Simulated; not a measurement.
Runs of the program on EuCo2P2. The structure is tetragonal, space group I4/mmm (No. 139). The conventional cell has a = 3.782 Å, b = 3.782 Å, c = 10.870 Å, α = 90.00°, β = 90.00°, γ = 90.00°. Eu (site symmetry 4/mmm) is surrounded by 8 P at 3.12 Å and 8 Co at 3.31 Å. Co (site symmetry -4m2) is surrounded by 4 P at 2.19 Å. P (site symmetry 4mm) is surrounded by 4 Co at 2.19 Å. The cell is a database's computed one.

```tsv
task	level	spin	cell	k mesh	cutoff (eV)	smearing	points for each segment of the path	gap on the mesh (eV)	pressure (GPa)	moment (μB)	relaxed volume (Å³/atom)	largest force (eV/Å)
single point	PBE	collinear, ferromagnetic start	as given	10 × 10 × 10	420	gaussian 0.014 eV	-	none	1.3	7.78	-	0.63
band structure	r2SCAN	collinear, ferromagnetic start	as given	10 × 10 × 10	500	fermi-dirac 0.05 eV	14	none	-0.4	(a)	-	0.06
band structure	r2SCAN	non-collinear, ferromagnetic start, SOC	as given	7 × 7 × 7	500	fermi-dirac 0.05 eV	14	none	-0.5	(b)	-	0.06
relaxation of cell and atoms	PBEsol+D3(BJ)	collinear, ferromagnetic start	relaxed	10 × 10 × 10	420	fermi-dirac 0.05 eV	-	-	0.0	7.73	13.38	-
relaxation of cell and atoms	RPBE+D3(BJ)	collinear, ferromagnetic start	relaxed	10 × 10 × 10	420	fermi-dirac 0.05 eV	-	-	0.0	6.56	11.86	-
single point	PBE	collinear, ferromagnetic start	as given	10 × 10 × 10	420	gaussian 0.013 eV	-	none	1.3	7.78	-	0.63
relaxation of cell and atoms	PBEsol+D4	collinear, ferromagnetic start	relaxed	10 × 10 × 10	420	fermi-dirac 0.05 eV	-	none	0.0	7.81	13.66	-
relaxation of cell and atoms	PBE+D4	collinear, ferromagnetic start	relaxed	10 × 10 × 10	420	fermi-dirac 0.05 eV	-	none	0.0	7.94	14.13	-
relaxation of cell and atoms	PBE+D3(BJ)	collinear, ferromagnetic start	relaxed	10 × 10 × 10	420	fermi-dirac 0.05 eV	-	-	0.0	7.92	14.01	-
relaxation of cell and atoms	RPBE+D4	collinear, ferromagnetic start	relaxed	10 × 10 × 10	420	fermi-dirac 0.05 eV	-	-	0.0	7.93	13.98	-
```

Alike in all rows: potentials or basis built-in PAW.

**Question.** Estimate the missing entries.

**Answer.** (a) 8.17; (b) 8.24.

Caveats: without U or exact exchange the f levels are misplaced, which can close gaps and shift moments and volumes; spin-orbit coupling is left out, which moves the levels of the heavy elements (some runs); the PAW data sets come from PBE, with cores solved anew for the run's functional, which leaves a small shift of forces and pressure (some runs); the plane-wave basis is chosen anew once the cell has moved, so the energies of steps on either side of that aren't comparable (some runs); the magnetic or orbital state may not be the lowest (some runs); pairwise dispersion overbinds metals, which lowers pressure and volume (some runs); the electronic state changed during the relaxation (some runs).

A k mesh can miss the band edges, and rows without SOC leave out spin-orbit coupling on Eu.

A gap of «none» marks a metal or a gap under the smearing width.

Cost: 10 timed runs behind this (inputs of 5 atoms) took 24 s to 4.9 min of wall time each (median 2.7 min), on 2 threads of Intel Xeon 6975P-C (Granite Rapids) or Intel Xeon Platinum 8375C (Ice Lake). Of these: PBE single point (2 runs), 24 to 29 s each; RPBE+D4 cell relaxation, 2.2 min; RPBE+D3(BJ) cell relaxation, 2.3 min; PBEsol+D4 cell relaxation, 3.2 min; PBE+D4 cell relaxation, 3.6 min; r2SCAN band structure with spin-orbit coupling, 4.9 min. Launch command: `dft run input.yaml --threads 2 --pin off --max-ram 5632MiB --backend cpu --events-out ev --progress --plain --runs-dir out`. Each time covers all that its run computed. The hosts were shared, and the program was a development build.
